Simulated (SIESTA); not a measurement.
Wanted: the native input for a SIESTA 5.4.2 run.

| Item | Value |
| --- | --- |
| Task | single point |
| Functional | PBEsol |
| Potentials or basis | PseudoDojo 0.4 standard (PBEsol files) |
| Basis | DZP (energy shift 0.003 Ry; two zetas on semicore shells) |
| Grid cutoff | 800 Ry |
| Energy shift | 0.003 Ry |
| k mesh | 9 × 9 × 9 |
| Occupations | fermi-dirac, width 0.05 eV |
| Spin | no spin polarisation |

The system is TaB2Mo.

```
CELL_PARAMETERS angstrom
3.12205 0.00000 0.00000
0.00000 1.61160 4.28445
0.00000 -1.61160 4.28445
ATOMIC_POSITIONS crystal
Ta 0.97928 0.12816 0.16027
Mo 0.49946 0.86659 0.84981
B 0.00863 0.45154 0.42343
B 0.49862 0.56361 0.55963
```

The cell comes from a database or a generator and needn't be the stable form of this composition.

The cell isn't the ideal one: atoms moved at random, drawn with an rms of 0.05 Å.

The input as run:

TaB2Mo.fdf

```
SystemName                      TaB2Mo
SystemLabel                     TaB2Mo
NumberOfSpecies                 3
NumberOfAtoms                   4
%block ChemicalSpeciesLabel
  1  73 Ta
  2  42 Mo
  3   5 B
%endblock ChemicalSpeciesLabel

LatticeConstant                 1.0 Ang
%block LatticeVectors
     3.1220469100     0.0000000000     0.0000000000
     0.0000000000     1.6116044400     4.2844537800
     0.0000000000    -1.6116044400     4.2844537800
%endblock LatticeVectors
AtomicCoordinatesFormat         Fractional
%block AtomicCoordinatesAndAtomicSpecies
    -0.0207160000     0.1281640000     0.1602700000  1  Ta
     0.4994600000     0.8665890000     0.8498150000  2  Mo
     0.0086340000     0.4515350000     0.4234280000  3  B
     0.4986240000     0.5636060000     0.5596320000  3  B
%endblock AtomicCoordinatesAndAtomicSpecies

%block kgrid.MonkhorstPack
    9   0   0  0.0
    0   9   0  0.0
    0   0   9  0.0
%endblock kgrid.MonkhorstPack
XC.Functional                   GGA
XC.Authors                      PBEsol
PAO.BasisSize                   DZP
PAO.EnergyShift                 0.003 Ry
Mesh.Cutoff                     800 Ry
OccupationFunction              FD
ElectronicTemperature           0.05 eV
MaxSCFIterations                120
SCF.MustConverge                false
SCF.Mixer.Method                Pulay
SCF.Mixer.Weight                0.25
SCF.Mixer.History               8
SCF.DM.Tolerance                5.0e-05
SCF.H.Tolerance                 1.0e-03 eV
WriteForces                     true
Charge.Mulliken                 end
%block PAO.Basis
  Ta 5
  n=5 0 2
    3.138 0.000
  n=6 0 2
    7.687 0.000
  n=5 1 2
    3.782 0.000
  n=6 1 1
    7.687
  n=5 2 2
    7.138 0.000
  Mo 5
  n=4 0 2
    3.234 0.000
  n=5 0 2
    8.897 0.000
  n=4 1 2
    3.729 0.000
  n=5 1 1
    8.897
  n=4 2 2
    6.735 0.000
%endblock PAO.Basis
```

Potentials or basis: PseudoDojo 0.4 standard (PBEsol files), DZP (energy shift 0.003 Ry; two zetas on semicore shells).

Run with:

```console
$ siesta < TaB2Mo.fdf > TaB2Mo.out 2>&1
```

It gave:

```yaml
Pressure: -1.3 GPa
Largest_force: 1.870 eV/Å
Band_gap_on_the_k_mesh: none (metal or under the smearing width)
```

Caveat: short orbitals over semicore shells can move pressures by several GPa; the basis of atomic orbitals isn't converged, which shifts pressures, moduli and gaps.

Run time: 12 min on 1 thread of Intel(R) Xeon(R) Platinum 8259CL CPU @ 2.50GHz (Skylake/Cascade Lake), with other jobs on the host, peak memory 1 GiB.
